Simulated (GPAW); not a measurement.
# SmS (Fm-3m) in GPAW: equation of state

Aim: energy against volume of SmS in PBE, for its equilibrium volume and stiffness.

All numbers are computed with GPAW 26.7.0; they aren't measurements. Logs are shortened: lines on timing, memory, paths and dates and some standing lists are left out, and cuts for length are marked. The log counts tension as positive stress, the text compression.

### Step 1. The structure

Symmetry: Fm-3m, No. 225, cubic system. The conventional cell has a = 5.880 Å, b = 5.880 Å, c = 5.880 Å, α = 90.00°, β = 90.00°, γ = 90.00°. Sm (site symmetry m-3m) has 6 S at 2.94 Å as nearest neighbours. S (site symmetry m-3m) has 6 Sm at 2.94 Å as nearest neighbours.

### Step 2. Equation of state, PBE, collinear spin, ferromagnetic start

The input, run.py:

```python
from ase.eos import EquationOfState
from ase.io import Trajectory, read
from ase.units import GPa
from gpaw import GPAW, PW

atoms = read('SmS.xyz')
atoms.set_initial_magnetic_moments([5.0, 0.0])

traj = Trajectory('eos.traj', 'w')
volumes, energies = [], []
for x in [0.94, 0.96, 0.98, 1.0, 1.02, 1.04, 1.06]:
    a = atoms.copy()
    a.set_cell(atoms.cell * x**(1 / 3), scale_atoms=True)
    calc = GPAW(mode=PW(800),
                xc='PBE',
                kpts={'size': (8, 8, 8), 'gamma': True},
                occupations={'name': 'fermi-dirac', 'width': 0.05},
                nbands=24,
                convergence={'density': 1e-05, 'energy': 1e-05},
                maxiter=150,
                txt=f'eos-{x:.2f}.txt')
    a.calc = calc
    energies.append(a.get_potential_energy(force_consistent=True))
    volumes.append(a.get_volume())
    p = -a.get_stress()[:3].mean() / GPa
    calc.write(f'eos-{x:.2f}.gpw')
    traj.write(a)
    print(f'{x:.2f} {volumes[-1]:10.4f} A^3 {energies[-1]:14.6f} eV {p:9.3f} GPa', flush=True)

v0, e0, B = EquationOfState(volumes, energies, eos='birchmurnaghan').fit()
print(f'V0 = {v0:.4f} A^3, E0 = {e0:.6f} eV, B0 = {B / GPa:.2f} GPa')
```

The input, SmS.xyz:

```xyz
2
Lattice="0.0000000000 2.9400000000 2.9400000000 2.9400000000 0.0000000000 2.9400000000 2.9400000000 2.9400000000 0.0000000000" Properties=species:S:1:pos:R:3 pbc="T T T"
Sm     2.9400000000      2.9400000000      2.9400000000
S      0.0000000000      0.0000000000      0.0000000000
```

Potentials or basis: GPAW PAW data sets (gpaw-data 1.2.1), pw.

Launch:

```console
$ OMP_NUM_THREADS=1 python run.py
```

The log of the run:

```text
__  _  _
 | _ |_)|_||  |
 |__||  | ||/\| - 26.7.0

Input parameters:
  mode=PW(ecut=800.0),
  convergence={'density': 1e-05, 'energy': 1e-05},
  kpts=MonkhorstPack(size=(8, 8, 8), gamma=True),
  maxiter=150,
  nbands=24,
  occupations=Occupations(name='fermi-dirac', width=0.05),
  xc=XC(name='PBE')

Diagonalizing LCAO Hamiltonian
Converting LCAO to pw mode

                Sm

       S

Atoms  # Å, Bohr magnetons
|   | symbol |        x |        y |        z |    initial magnetic moments |
|---|--------|----------|----------|----------|-----------------------------|
| 0 |     Sm | 2.879983 | 2.879983 | 2.879983 | ( 0.0000,  0.0000,  5.0000) |
| 1 |      S | 0.000000 | 0.000000 | 0.000000 | ( 0.0000,  0.0000,  0.0000) |

Unit cell  # Å
| periodic |        x |        y |        z |  lengths |    angles |
|----------|----------|----------|----------|----------|-----------|
|      yes | 0.000000 | 2.879983 | 2.879983 | 4.072911 | 60.000000 |
|      yes | 2.879983 | 0.000000 | 2.879983 | 4.072911 | 60.000000 |
|      yes | 2.879983 | 2.879983 | 0.000000 | 4.072911 | 60.000000 |

Number of symmetries: 48
Symmetry operations  # r_c * U_cc + t_c -> r_c
|    | kind |            matrix            |
|----|------|------------------------------|
|  0 |  σ   |  1, 0, 0,  1, 0,-1,  1,-1, 0 |
|  1 |  C2  |  1, 0, 0,  1,-1, 0,  1, 0,-1 |
|  2 |  E   |  1, 0, 0,  0, 1, 0,  0, 0, 1 |
|  3 |  σ   |  1, 0, 0,  0, 0, 1,  0, 1, 0 |
|  4 |  C4  |  1, 0,-1,  1, 0, 0,  1,-1, 0 |
|  5 |  S6  |  1, 0,-1,  1,-1, 0,  1, 0, 0 |
|  6 |  σ   |  1, 0,-1,  0, 1,-1,  0, 0,-1 |
|  7 |  C3  |  1, 0,-1,  0, 0,-1,  0, 1,-1 |
|  8 |  S6  |  1,-1, 0,  1, 0, 0,  1, 0,-1 |
|  9 |  C4  |  1,-1, 0,  1, 0,-1,  1, 0, 0 |
| 10 |  C3  |  1,-1, 0,  0,-1, 1,  0,-1, 0 |
| 11 |  σ   |  1,-1, 0,  0,-1, 0,  0,-1, 1 |
| 12 |  σ   |  0, 1, 0,  1, 0, 0,  0, 0, 1 |
| 13 |  C4  |  0, 1, 0,  0, 1,-1, -1, 1, 0 |
| 14 |  C3  |  0, 1, 0,  0, 0, 1,  1, 0, 0 |
| 15 |  S6  |  0, 1, 0, -1, 1, 0,  0, 1,-1 |
| 16 |  C2  |  0, 1,-1,  1, 0,-1,  0, 0,-1 |
| 17 |  σ   |  0, 1,-1,  0, 1, 0, -1, 1, 0 |
| 18 |  S4  |  0, 1,-1,  0, 0,-1,  1, 0,-1 |
| 19 |  C4  |  0, 1,-1, -1, 1, 0,  0, 1, 0 |
| 20 |  C3  |  0, 0, 1,  1, 0, 0,  0, 1, 0 |
| 21 |  σ   |  0, 0, 1,  0, 1, 0,  1, 0, 0 |
| 22 |  S6  |  0, 0, 1,  0,-1, 1, -1, 0, 1 |
| 23 |  C4  |  0, 0, 1, -1, 0, 1,  0,-1, 1 |
| 24 |  S4  |  0, 0,-1,  1, 0,-1,  0, 1,-1 |
| 25 |  C3  |  0, 0,-1,  0, 1,-1,  1, 0,-1 |
| 26 |  C2  |  0, 0,-1,  0,-1, 0, -1, 0, 0 |
| 27 |  S6  |  0, 0,-1, -1, 0, 0,  0,-1, 0 |
| 28 |  S4  |  0,-1, 1,  1,-1, 0,  0,-1, 0 |
| 29 |  C4  |  0,-1, 1,  0, 0, 1, -1, 0, 1 |
| 30 |  C2  |  0,-1, 1,  0,-1, 0,  1,-1, 0 |
| 31 |  σ   |  0,-1, 1, -1, 0, 1,  0, 0, 1 |
| 32 |  C3  |  0,-1, 0,  1,-1, 0,  0,-1, 1 |
| 33 |  S6  |  0,-1, 0,  0, 0,-1, -1, 0, 0 |
| 34 |  S4  |  0,-1, 0,  0,-1, 1,  1,-1, 0 |
| 35 |  C2  |  0,-1, 0, -1, 0, 0,  0, 0,-1 |
| 36 |  C2  | -1, 1, 0,  0, 1, 0,  0, 1,-1 |
| 37 |  S6  | -1, 1, 0,  0, 1,-1,  0, 1, 0 |
| 38 |  S4  | -1, 1, 0, -1, 0, 1, -1, 0, 0 |
| 39 |  C3  | -1, 1, 0, -1, 0, 0, -1, 0, 1 |
| 40 |  S6  | -1, 0, 1,  0, 0, 1,  0,-1, 1 |
[... 98 lines left out ...]
    |   3s |  2.000 |     -17.254 |    0.974 |
    |   3p |  4.000 |      -7.008 |    0.979 |
    |    s |        |       9.957 |    0.974 |
    |    p |        |      20.203 |    0.979 |
    |    d |        |       0.000 |    0.900 |

    Using partial waves for S as LCAO basis

Reference energy: -294595.389615  # eV

eigensolver:
  PPCG
  Converge bands: occupied
  niter=2

density mixing:
  MSR1-Mixer
  Pratt-step length: 0.05
  Maximum mixing coefficient: 0.75
  Old densities: 10
  SVD Regularization: 0.005
  Good broyden scale: 1.0
  Trust region scale: 1.0
  Backstep threshold: 4.0
  History deletion threshold: 6.0
  Fourier metric: weight=20.0, sigma=0.015

occupation numbers:
  Fermi-Dirac:
    width: 0.0500  # eV

poisson solver:
  ecut: 6400.0  # eV

xc functional:
  name: PBE with 2 nearest neighbor stencil

convergence criteria:
- Maximum integral of absolute [dens]ity change: 1e-05 electrons / valence electron
- Maximum [total energy] change in last 3 cyles: 1e-05 eV / valence electron
- Maximum integral of absolute [eigenst]ate change: 4e-08 eV^2 / valence electron
maximum number of iterations: 150

SCF iterations
|iter     | |      energy | eigst |  dens |  magmom |
|---------|-|-------------|-------|-------|---------|
|iter:   1| |  -19.429993 | +0.02 |       |  +5.0078|
|iter:   2| |  -16.519180 | -1.06 | -0.56 |  +4.9444|
|iter:   3| |  -16.350164 | -2.10 | -1.08 |  +4.9850|
|iter:   4| |  -16.495099 | -1.61 | -1.12 |  +5.1992|
|iter:   5| |  -16.611964 | -2.67 | -1.06 |  +5.4205|
|iter:   6| |  -16.440330 | -2.14 | -1.13 |  +5.6329|
|iter:   7| |  -16.420501 | -2.13 | -1.47 |  +5.8402|
|iter:   8| |  -16.414059 | -3.73 | -1.74 |  +5.8841|
|iter:   9| |  -16.410659 | -3.62 | -1.99 |  +5.9068|
|iter:  10| |  -16.410773 | -5.17 | -2.81 |  +5.9071|
|iter:  11| |  -16.410881 | -5.74 | -3.16 |  +5.9092|
|iter:  12| |  -16.410874c| -7.14 | -3.78 |  +5.9102|
|iter:  13| |  -16.410877c| -7.60c| -4.38 |  +5.9107|
|iter:  14| |  -16.410877c| -7.69c| -4.86 |  +5.9109|
|iter:  15| |  -16.410877c| -8.61c| -5.64c|  +5.9109|

Converged in 15 steps
Energy contributions relative to reference atoms: (reference = -294595.389615)

Energy contributions:
  Kinetic:           0.916710
  Coulomb:          -1.987035
  Zero:              0.558562
  External:          0.000000
  Xc:              -15.849663
  Entropy:          -0.098902
  Spinorbit:         0.000000
  ----------------------------
  Free energy:     -16.460328
  Extrapolated:    -16.410877

dipole moment: (-18.445497, -18.445497, -18.445497)  # |e|*Ang

Total magnetic moment: (0.000000, 0.000000, 5.910918)

Local magnetic moments
|        x |        y |         z |
|----------|----------|-----------|
| 0.000000 | 0.000000 |  5.500562 |  # Sm   0
| 0.000000 | 0.000000 | -0.067633 |  # S    1

Fermi level: 9.259
Eigenvalues  # (at kpt = [0.000, 0.000, 0.000])
| band index |      eig [eV] | occ [0-1] |      eig [eV] | occ [0-1] |
|------------|---------------|-----------|---------------|-----------|
|          0 |       -30.641 |     1.000 |       -28.035 |     1.000 |
|        ... |               |           |               |           |
|          2 |       -10.148 |     1.000 |        -8.177 |     1.000 |
|          3 |       -10.148 |     1.000 |        -8.177 |     1.000 |
|          4 |        -4.465 |     1.000 |        -4.439 |     1.000 |
|          5 |         6.438 |     1.000 |         6.622 |     1.000 |
|          6 |         6.438 |     1.000 |         6.622 |     1.000 |
|          7 |         6.438 |     1.000 |         6.622 |     1.000 |
[... 8 lines left out ...]
|         16 |        10.182 |     0.000 |        13.151 |     0.000 |
|         17 |        10.182 |     0.000 |        13.151 |     0.000 |
|        ... |               |           |               |           |
|         23 |        22.730 |     0.000 |        23.398 |     0.000 |

No gap
No difference between direct/indirect transitions

Stress tensor  # eV/Ang^3
|         x |         y |         z |
|-----------|-----------|-----------|
| -0.012360 | -0.000000 |  0.000000 |
| -0.000000 | -0.012360 |  0.000000 |
|  0.000000 |  0.000000 | -0.012360 |

# Writing to eos-0.94.gpw (mode='')
```

It took 13 min on 1 thread of Arm Neoverse V1, shared host; peak memory 0.6 GiB.

Results:

- Equilibrium volume: 24.73 Å³/atom
- Bulk modulus: 55 GPa
- Pressure derivative of the bulk modulus: 4.2

Energy against volume, from the lowest point:
| volume (Å³/atom) | energy (meV/atom) |
| --- | --- |
| 23.887 | 5.07 |
| 24.396 | 0.63 |
| 24.904 | 0.00 |
| 25.412 | 2.84 |
| 25.920 | 8.76 |
| 26.429 | 17.47 |
| 26.937 | 28.67 |

Caveat: one-centre terms of the f shell are cut off; the magnetic or orbital state may not be the lowest; spin-orbit coupling is left out, which moves the levels of the heavy elements; without U or exact exchange the f levels are misplaced, which can close gaps and shift moments and volumes.
